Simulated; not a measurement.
**Computed properties of CaC₂ (I4/mmm)**

All numbers come from a plane-wave code. The values are computed, spin-unpolarised, and not measurements.

Structure: a 3-atom cell of CaC₂ (I4/mmm) from a materials database, at its r2SCAN minimum. Space group I4/mmm (No. 139), tetragonal; conventional cell a = 3.867 Å, c = 6.393 Å, 15.93 Å³ an atom. Around Ca lie 10 C at 2.57–2.80 Å; around C lie 1 C at 1.25 Å and 5 Ca at 2.57–2.80 Å.

```
CELL_PARAMETERS angstrom
-1.93325 1.93325 3.19643
1.93325 -1.93325 3.19643
1.93325 1.93325 -3.19643
ATOMIC_POSITIONS crystal
Ca 0.00000 0.00000 0.00000
C 0.59791 0.59791 0.00000
C 0.40209 0.40209 0.00000
```

Relaxed lattice by functional, symmetry kept:
```json
{"functional": "PBE", "k mesh": "8×8×8", "a (Å)": "3.890", "c (Å)": "6.392", "volume (Å³/atom)": "16.12"}
{"functional": "r2SCAN", "k mesh": "8×8×8", "a (Å)": "3.867", "c (Å)": "6.393", "volume (Å³/atom)": "15.93"}
{"functional": "PBEsol", "k mesh": "8×8×8", "a (Å)": "3.820", "c (Å)": "6.339", "volume (Å³/atom)": "15.42"}
{"functional": "LDA", "k mesh": "8×8×8", "a (Å)": "3.758", "c (Å)": "6.277", "volume (Å³/atom)": "14.78"}
{"functional": "HSE06", "k mesh": "6×6×6", "a (Å)": "3.879", "c (Å)": "6.384", "volume (Å³/atom)": "16.01"}
```

Band edges at fixed r2SCAN geometry:
```csv
level,k mesh,gap (eV),kind,edges,least direct gap (eV),rough cost
LDA,10×10×10,1.18,indirect,Γ–M (0.85) → X,2.24,3 core-seconds
r2SCAN,10×10×10,1.66,indirect,Γ–M (0.85) → X,2.72,8 core-seconds
HSE06,6×6×6,2.61,indirect,M → X,3.75,90 core-seconds
DDH-PBE0,6×6×6,3.37,indirect,Γ–M (0.85) → X,4.53,110 core-seconds
PBE0,6×6×6,3.35,indirect,Γ–M (0.85) → X,4.51,80 core-seconds
Hartree-Fock,6×6×6,9.52,indirect,Γ → X,10.45,100 core-seconds
```
Wave cutoffs: 420 eV, 500 eV (r2SCAN).
Points off the special ones are mesh points or PBE's searched band edges, reused at the other levels. PBE's own run along the path (1.34 eV) came before the search for the edges and missed one, so it isn't listed. Set aside, since their points miss a band edge that the other levels read or their mesh is too coarse: LC-ωPBE.
Costs come from shared machines and give only the order. The runs had 2 threads of Arm Neoverse V2, with other jobs on the host.

With HSE06 the valence top lies at M and the conduction bottom at X, 2.61 eV higher; the smallest vertical gap, at X, is 3.75 eV.

All these functionals give a gap of the same kind, indirect.

r2SCAN (ground state on 8×8×8): The electronic dielectric tensor ε∞ is 3.40 along x and y, 4.39 along z. Born charges, averaged over directions: Ca +2.23, C -1.12 e. PBE (ground state on 8×8×8): The electronic dielectric tensor ε∞ is 3.61 along x and y, 4.65 along z. Born charges, averaged over directions: Ca +2.26, C -1.13 e.

On the PBEsol cell (a = 3.820 Å, c = 6.339 Å), with PBEsol: All optical modes at Γ are real, from 233 to 1863 cm⁻¹ without the longitudinal term; this says nothing of other wave vectors. The long-range field leaves the highest mode where it is. The electronic dielectric tensor ε∞ is 3.80 along x and y, 4.97 along z. With the ions relaxed, ε⁰ is 11.1 along x and y, 7.9 along z. Born charges, averaged over directions: Ca +2.25, C -1.13 e.

The meshes of the hybrids are coarse, so their gaps aren't converged to the digits shown.
